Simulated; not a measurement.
Does relaxation matter for the field gradients of KHCO3?

Start: a structure deposited in the COD (listed for 7.2 GPa), atoms as given.

Space group P-1 (No. 2); a = 4.1958, b = 5.2476, c = 6.0237 Å, α = 108.58°, β = 100.35°, γ = 95.29°.

```csv
site,Wyckoff,site symmetry,x,y,z
K,2i,1,0.7050,0.8630,0.6940
H,2i,1,0.4620,0.2950,0.9151
C,2i,1,0.0890,0.4250,0.7683
O7,2i,1,0.2580,0.2200,0.7920
O9,2i,1,0.2220,0.6700,0.8890
O11,2i,1,0.8240,0.3620,0.6240
```

One atom of each set is listed.

The numbers come from a DFT calculation (PBE, plane waves and PAW, scalar-relativistic, 420 eV cutoff, Γ-centred 5×4×4 k-points, Fermi–Dirac smearing 0.02 eV).

The largest force at the start is 1.9 eV/Å. Relaxing the ions at fixed cell moves them by 0.070 Å at most (atom 4, H) and 0.041 Å rms. End positions:

K (0.7117, 0.8655, 0.7006)
H (0.4710, 0.2931, 0.9253)
C (0.0956, 0.4243, 0.7680)
O7 (0.2553, 0.2202, 0.7926)
O9 (0.2327, 0.6695, 0.8920)
O11 (0.8242, 0.3573, 0.6233)

| site | moved (Å) | first shell before | first shell after | V_zz before (10²¹ V/m²) | η before |
| --- | --- | --- | --- | --- | --- |
| K | 0.042 | 11 O at 2.56–3.24 Å; also 3 C at 3.03–3.08 Å, 1 K at 3.41 Å | 11 O at 2.59–3.21 Å; also 4 C at 3.03–3.48 Å, 1 K at 3.48 Å | 2.42 | 0.48 |
| H | 0.070 | 1 O at 0.98 Å | 1 O at 1.04 Å | 3.08 | 0.17 |
| C | 0.029 | 3 O at 1.23–1.37 Å | 3 O at 1.25–1.35 Å | -2.29 | 0.79 |
| O7 | 0.012 | 1 H at 0.98 Å, 1 C at 1.37 Å, angle 110° | 1 H at 1.04 Å, 1 C at 1.35 Å, angle 112° | 13.12 | 0.49 |
| O9 | 0.046 | 1 C at 1.27 Å; also 1 H at 1.56 Å | 1 C at 1.28 Å; also 1 H at 1.46 Å | 11.39 | 0.83 |
| O11 | 0.024 | 1 C at 1.23 Å | 1 C at 1.25 Å | -11.95 | 0.64 |

Task: What are V_zz and η after the relaxation?

Result: 

| site | V_zz after | η after | change of V_zz |
| --- | --- | --- | --- |
| K | 2.48 | 0.44 | +0.06 |
| H | 1.62 | 0.29 | -1.46 |
| C | 2.08 | 0.99 | – |
| O7 | 12.76 | 0.36 | -0.36 |
| O9 | 11.74 | 0.67 | +0.35 |
| O11 | -12.28 | 0.72 | -0.33 |

The largest change of V_zz along a kept axis is on H, from 3.08 to 1.62. In per cent, |V_zz| changes by +3 on K, -47 on H, -3 to +3 on O (all sites that start above 0.5, bar those whose gradient vanishes or changes sign or whose main axis turns by over 40°). Where |V_zz| stays above 0.1 and the axes keep their order, η moves most on O9, from 0.83 to 0.67. On C the largest principal value lies along another axis in the second run, so the two V_zz can't be compared directly. The bond to hydrogen gets longer (H–O from 0.98 to 1.04 Å), and the gradient at hydrogen falls steeply with it.

Before: At this cell the PBE pressure is 12 GPa (principal stresses up to 19 GPa in size), so with PBE the cell would grow if it were relaxed.
After: At this cell the PBE pressure is 9 GPa, so with PBE the cell would grow if it were relaxed.

Timing: of two timed runs behind this (inputs of 12 atoms), the shorter took 19 s of wall time and the longer 89 s, on one thread of Arm Neoverse V1. Launch command: `dft run input.yaml --threads 1 --pin off --max-ram 2560MiB --backend cpu --events-out ev --progress --plain --runs-dir out`. The hosts were shared, so the times are rough. The program was a development build.
